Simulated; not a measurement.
Crystal: AlAs.

```
As Al
1.0
     0.00000    2.83040    2.83040
     2.83040    0.00000    2.83040
     2.83040    2.83040    0.00000
As Al
1 1
Direct
  0.75000 0.75000 0.75000
  0.00000 0.00000 0.00000
```

Base run:

* Program: an electronic-structure code
* Functional: revPBE0
* Potentials or basis: built-in PAW
* Cutoff: 420 eV (not typed: the program's choice for these potentials)
* k mesh: 5 × 5 × 5
* Occupations: fermi-dirac, width 0.05 eV
* Spin: no spin polarisation

Its results: band gap on the k mesh 3.03 eV, indirect (least direct gap 3.70 eV); pressure 1.8 GPa.

The run is repeated on the same cell with these changes: functional from revPBE0 to wPBEh. What comes out?

Band gap on the k mesh 2.32 eV, indirect (least direct gap 2.92 eV); pressure 1.4 GPa.

Caveats: the k mesh misses the band edges, so the gap on the mesh is wider than the one along the path; the PAW data sets come from PBE, with cores solved anew for the run's functional, which leaves a small shift of forces and pressure; the thresholds are loose for stress.

Wall-clock times with 2 atoms in the input: revPBE0 band structure, 79 s on 2 threads of AMD EPYC 9R45 (Zen 5); wPBEh band structure, 1.9 min on 2 threads of Arm Neoverse V2. Each time covers all that its run computed. The hosts were shared with other jobs. The program was a development build.
